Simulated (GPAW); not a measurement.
CrB2:

```
CELL_PARAMETERS angstrom
2.97000 0.00000 0.00000
-1.48500 2.57210 0.00000
0.00000 0.00000 3.07000
ATOMIC_POSITIONS crystal
Cr 0.00000 0.00000 0.00000
B 0.66667 0.33333 0.50000
B 0.33333 0.66667 0.50000
```

| Property | Result |
| --- | --- |
| Program | GPAW 26.7.0 |
| Task | relaxation of cell and atoms |
| Functional | PBEsol |
| Dispersion | D3 |
| Potentials or basis | PAW data sets generated in the run's folder for this functional |
| Cutoff | 800 eV |
| Basis | pw |
| k mesh | 7 × 7 × 6 |
| Occupations | fermi-dirac, width 0.05 eV |
| Spin | collinear spin, ferromagnetic start |
| Starting moments | [3.0, 0.0, 0.0] μB |

At the start: pressure -14.7 GPa; volume 7.82 Å³/atom.

Problem. How do energy, volume and symmetry change on relaxing?

Solution. Over 8 steps the energy falls by 23.4 meV/atom and the volume is 7.34 Å³/atom (-6.1 %); space group P6/mmm (No. 191, to 0.05 Å); moment 0.87 μB per cell.

Step by step:
```
step  energy change (eV)  largest force (eV/Å)  pressure (GPa)  volume (Å³)
   1              0.0000                0.0000          -14.67        23.45
   2             -0.0200                0.0000          -12.41        23.21
   3             -0.0675                0.0000            1.50        21.98
   4             -0.0684                0.0000            0.40        22.05
   5             -0.0696                0.0000           -0.59        22.11
   6             -0.0705                0.0000           -1.11        22.12
   7             -0.0706                0.0000           -0.64        22.07
   8             -0.0703                0.0000           -0.13        22.03
```

Final structure:
```cif
data_structure
_symmetry_space_group_name_H-M 'P 1'
_symmetry_Int_Tables_number 1
_cell_length_a 2.9377
_cell_length_b 2.9377
_cell_length_c 2.9470
_cell_angle_alpha 90.000
_cell_angle_beta 90.000
_cell_angle_gamma 120.000
_cell_volume 22.03
loop_
_atom_site_label
_atom_site_type_symbol
_atom_site_fract_x
_atom_site_fract_y
_atom_site_fract_z
_atom_site_occupancy
Cr1 Cr 0.00000 0.00000 0.00000 1
B1 B 0.66667 0.33333 0.50000 1
B2 B 0.33333 0.66667 0.50000 1
```

Caveat: each step starts from the last one's moments, so a moment once lost doesn't come back; the real-space grid changes only in steps as the cell moves; a cell with one magnetic atom can't hold antiferromagnetic order, which such compounds often take; pairwise dispersion overbinds metals, which lowers pressure and volume.

Cost: the PBEsol+D3 cell relaxation behind this (3 atoms in its input) took 3.1 min (wall time) on one thread of Intel Xeon Platinum 8375C (Ice Lake). The host was shared with other jobs, which can slow a run.
